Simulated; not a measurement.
**AlP (P6_3mc), a vibration from a frozen displacement**

The calculation used DFT PBE, scalar-relativistic, plane waves, PAW. Cutoff 420 eV, Γ-centred 12×12×4 k-points, Gaussian smearing of 0.05 eV. No spin polarisation. Energies are free energies at this smearing, counted from the undisturbed cell; pressure is positive in compression.

Reference structure (relaxed at this level; this wurtzite form isn't the usual structure):

```
Al P
1.0
     3.88762    0.00000    0.00000
    -1.94381    3.36678    0.00000
     0.00000    0.00000    6.38084
Al P
2 2
Direct
  0.33333 0.66667 0.00005
  0.66667 0.33333 0.50005
  0.33333 0.66667 0.37495
  0.66667 0.33333 0.87495
```

Every P atom is moved by x along the Cartesian unit vector (0.707, 0.707, 0.000); the cell and all other atoms stay fixed. The cell's volume is 83.52 Å³; the moved atoms weigh 61.948 u together and the others 53.963 u. Some rows repeat others by symmetry and weren't run.

| x (Å) | ΔE (meV/cell) | total force on the moved atoms along the move (eV/Å) | pressure (GPa) |
| --- | --- | --- | --- |
| -0.5000 | 2560.23 | 10.9362 | 8.9301 |
| -0.4375 | 1929.63 | 9.2674 | 6.7063 |
| -0.3750 | 1399.03 | 7.7315 | 4.8417 |
| -0.3125 | 960.99 | 6.3011 | 3.3126 |
| -0.2500 | 609.69 | 4.9524 | 2.0966 |
| -0.1875 | 340.67 | 3.6647 | 1.1737 |
| -0.1250 | 150.70 | 2.4202 | 0.5273 |
| -0.0625 | 37.57 | 1.2034 | 0.1448 |
| 0.0000 | 0.00 | 0.0000 | 0.0182 |
| 0.0625 | 37.57 | -1.2034 | 0.1448 |
| 0.1250 | 150.70 | -2.4202 | 0.5273 |
| 0.1875 | 340.67 | -3.6647 | 1.1737 |
| 0.2500 | 609.69 | -4.9524 | 2.0966 |
| 0.3125 | 960.99 | -6.3011 | 3.3126 |
| 0.3750 | 1399.03 | -7.7315 | 4.8417 |
| 0.4375 | 1929.63 | -9.2674 | 6.7063 |
| 0.5000 | 2560.23 | -10.9362 | 8.9301 |

**Question.** What frequency belongs to this motion?

**Answer.** The force constant is k = −dF/dx = 19.255 eV/Å², from the parabola through x = -0.0625, 0 and 0.0625. In every cell the moved atoms swing against the rest, so the mass is μ = m₁m₂/(m₁ + m₂) = 28.840 u, and ν̃ = 521.5 cm⁻¹ × √(|k|/μ) = 426 cm⁻¹. To first order in x, and within 1 %, the force on every atom lies along the move and, within each of the two groups, in proportion to the atom's mass, so this is itself a mode at the zone centre of this cell, taken without macroscopic field (the transverse frequency in a polar insulator).

**Question.** How far does the harmonic law reach?

**Answer.** At x = -0.500 Å, kx²/2 = 2406.85 meV against the computed 2560.23 meV (+6.4 %): the well is still close to harmonic there.

**Question.** The pressure changes with x². What does that say about the frequency under compression?

**Answer.** With E = k(V)x²/2, k ∝ V^(−2γ) and x scaling with the cell as V^(1/3), P − P0 = −∂E/∂V = (2γ − 2/3) ΔE/V. At x = 0.1250 Å, V(P − P0) = 83.52 × 0.50910 / 160.2 eV = 265.38 meV and ΔE = 150.70 meV, so γ = 1/3 + V(P − P0)/(2ΔE) = 1.21. This is the Grüneisen parameter of the motion under uniform scaling of the cell: shrinking the cell evenly by 1 % in volume raises the frequency by about 1.21 %.

Cost: 9 runs of about 2.9 core-minutes in all, on Intel Xeon Platinum 8488C (Sapphire Rapids) (shared hosts).